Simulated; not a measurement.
Bands of YRh

```
Y Rh
1.0
     3.40700    0.00000    0.00000
     0.00000    3.40700    0.00000
     0.00000    0.00000    3.40700
Y Rh
1 1
Direct
  0.50000 0.50000 0.50000
  0.00000 0.00000 0.00000
```

Atoms are numbered in the order listed.

The cell is COD entry 2310893, as deposited and not checked against the literature; nothing was relaxed.

All numbers below come from DFT, PBE, all-electron LAPW, scalar-relativistic.

Settings: a Γ-centred 11×11×11 k mesh, Fermi–Dirac smearing of 0.05 eV, basis error target 1 meV/atom, no spin polarisation.

Points in fractions of the reciprocal vectors of this cell: Γ (0, 0, 0), X (0, 0.5, 0), M (0.5, 0.5, 0), R (0.5, 0.5, 0.5). The path joins them by straight lines in the order Γ–X–M–Γ–R–X–R–M; legs that retrace an earlier one aren't tabulated. Energies are in eV from the Fermi level.

Metal or insulator at this level of theory?

No gap opens: metallic or semimetallic.

Tabulate bands 20 to 25, counted from the lowest band of the run, along the path.


| k (1/Å) | point | band 20 | band 21 | band 22 | band 23 | band 24 | band 25 |
| --- | --- | --- | --- | --- | --- | --- | --- |
| 0.00 | Γ | -1.68 | -1.68 | -1.68 | 2.21 | 2.21 | 5.89 |
| 0.13 |  | -1.69 | -1.69 | -1.66 | 2.13 | 2.24 | 5.44 |
| 0.26 |  | -1.71 | -1.71 | -1.62 | 1.90 | 2.29 | 4.64 |
| 0.40 |  | -1.75 | -1.75 | -1.55 | 1.56 | 2.26 | 3.88 |
| 0.53 |  | -1.78 | -1.78 | -1.48 | 1.16 | 1.95 | 3.23 |
| 0.66 |  | -1.80 | -1.80 | -1.41 | 0.78 | 1.36 | 2.74 |
| 0.79 |  | -1.82 | -1.82 | -1.36 | 0.49 | 0.72 | 2.43 |
| 0.92 | X | -1.82 | -1.82 | -1.34 | 0.38 | 0.43 | 2.33 |
| 1.05 |  | -1.87 | -1.65 | -1.44 | 0.36 | 0.53 | 2.41 |
| 1.19 |  | -1.99 | -1.68 | -1.22 | 0.22 | 0.93 | 2.60 |
| 1.32 |  | -2.16 | -1.97 | -0.63 | 0.10 | 1.49 | 2.71 |
| 1.45 |  | -2.24 | -1.79 | 0.03 | 0.08 | 2.10 | 2.65 |
| 1.58 |  | -2.46 | -1.26 | 0.03 | 0.83 | 2.39 | 2.61 |
| 1.71 |  | -2.59 | -0.83 | 0.13 | 1.49 | 2.01 | 2.87 |
| 1.84 | M | -2.64 | -0.68 | 0.24 | 1.79 | 1.79 | 2.89 |
| 2.03 |  | -2.52 | -0.95 | -0.07 | 1.55 | 1.94 | 2.85 |
| 2.22 |  | -2.20 | -1.56 | -0.88 | 1.34 | 2.17 | 2.54 |
| 2.40 |  | -2.27 | -1.80 | -1.64 | 1.48 | 2.17 | 2.27 |
| 2.59 |  | -2.06 | -1.84 | -1.53 | 1.78 | 2.27 | 2.41 |
| 2.78 |  | -1.87 | -1.77 | -1.52 | 1.92 | 2.24 | 3.59 |
| 2.96 |  | -1.73 | -1.70 | -1.62 | 2.11 | 2.22 | 5.03 |
| 3.15 | Γ | -1.68 | -1.68 | -1.68 | 2.21 | 2.21 | 5.89 |
| 3.38 |  | -1.74 | -1.74 | -1.59 | 2.15 | 2.15 | 4.54 |
| 3.60 |  | -1.92 | -1.92 | -1.53 | 2.11 | 2.11 | 3.10 |
| 3.83 |  | -2.17 | -2.17 | -1.98 | 2.19 | 2.19 | 3.08 |
| 4.06 |  | -2.42 | -2.25 | -2.25 | 1.73 | 1.73 | 3.74 |
| 4.29 |  | -1.82 | -1.82 | -1.67 | 0.83 | 0.83 | 4.79 |
| 4.52 |  | -1.40 | -1.40 | -1.14 | -0.06 | -0.06 | 5.69 |
| 4.75 | R | -1.02 | -1.02 | -1.02 | -0.63 | -0.63 | 5.00 |
| 4.93 |  | -1.47 | -1.31 | -0.80 | -0.43 | -0.10 | 5.48 |
| 5.12 |  | -1.97 | -1.69 | -0.42 | -0.23 | 0.60 | 4.83 |
| 5.30 |  | -2.35 | -1.93 | -0.25 | -0.07 | 1.26 | 3.57 |
| 5.49 |  | -2.30 | -2.00 | -0.46 | 0.06 | 1.78 | 2.41 |
| 5.68 |  | -2.13 | -1.84 | -0.96 | 0.18 | 1.41 | 2.12 |
| 5.86 |  | -1.93 | -1.52 | -1.50 | 0.32 | 0.67 | 2.28 |
| 6.05 | X | -1.82 | -1.82 | -1.34 | 0.38 | 0.43 | 2.33 |
| 7.35 | R | -1.02 | -1.02 | -1.02 | -0.63 | -0.63 | 5.00 |
| 7.49 |  | -1.49 | -0.90 | -0.90 | -0.64 | -0.30 | 5.24 |
| 7.62 |  | -2.15 | -0.64 | -0.56 | -0.56 | 0.00 | 5.33 |
| 7.75 |  | -2.59 | -0.65 | -0.09 | -0.09 | 0.16 | 4.44 |
| 7.88 |  | -2.63 | -0.66 | 0.22 | 0.48 | 0.48 | 3.74 |
| 8.01 |  | -2.64 | -0.67 | 0.24 | 1.08 | 1.08 | 3.26 |
| 8.14 |  | -2.64 | -0.68 | 0.24 | 1.58 | 1.58 | 2.98 |
| 8.28 | M | -2.64 | -0.68 | 0.24 | 1.79 | 1.79 | 2.89 |

Run time: the run behind this (2 atoms in its input) took 20 s (wall time) on one thread of Arm Neoverse V2, with a peak memory of 0.36 GiB. Command: `dft run input.yaml --threads 1 --pin off --max-ram 2048MiB --backend cpu --events-out ev --progress --plain --runs-dir out`. The host was shared, and the program was a development build.
